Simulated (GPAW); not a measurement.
Crystal: TaW.

```
W Ta
1.0
     1.61413   -2.30703    0.00000
     1.61413    2.30703    0.00000
     0.00000    0.00000    4.52140
W Ta
1 1
Direct
  0.50000 0.50000 0.50000
  0.00000 0.00000 0.00000
```

The cell comes from a database or a generator and needn't be the stable form of this composition.

* Program: GPAW 26.7.0
* Task: relaxation of cell and atoms
* Functional: PBEsol
* Dispersion: D4
* Potentials or basis: PAW data sets generated in the run's folder for this functional
* Cutoff: 600 eV
* Basis: pw
* k mesh: 7 × 7 × 5
* Occupations: fermi-dirac, width 0.05 eV
* Spin: no spin polarisation

At the start: pressure -7.3 GPa; volume 16.84 Å³/atom.

How do energy, volume and symmetry change on relaxing?

Over 5 steps the energy falls by 11.4 meV/atom and the volume is 16.36 Å³/atom (-2.8 %); space group Cmmm (No. 65, to 0.05 Å).

The path:
| step | energy change (eV) | largest force (eV/Å) | pressure (GPa) | volume (Å³) |
| --- | --- | --- | --- | --- |
| 1 | 0.0000 | 0.0000 | -7.27 | 33.67 |
| 2 | -0.0179 | 0.0000 | -3.17 | 33.13 |
| 3 | -0.0220 | 0.0000 | 0.14 | 32.71 |
| 4 | -0.0222 | 0.0000 | 0.12 | 32.71 |
| 5 | -0.0229 | 0.0000 | 0.01 | 32.72 |

Final structure:
```
W Ta
1.0
     1.59264   -2.27670    0.00000
     1.59264    2.27670    0.00000
     0.00000    0.00000    4.51191
W Ta
1 1
Direct
  0.50000 0.50000 0.50000
  0.00000 0.00000 0.00000
```

Caveat: the real-space grid changes only in steps as the cell moves; pairwise dispersion overbinds metals, which lowers pressure and volume.

Cost: the PBEsol+D4 cell relaxation behind this (2 atoms in its input) took 57 s (wall time) on one thread of Intel Xeon 6975P-C (Granite Rapids). The host was shared with other jobs, which can slow a run.
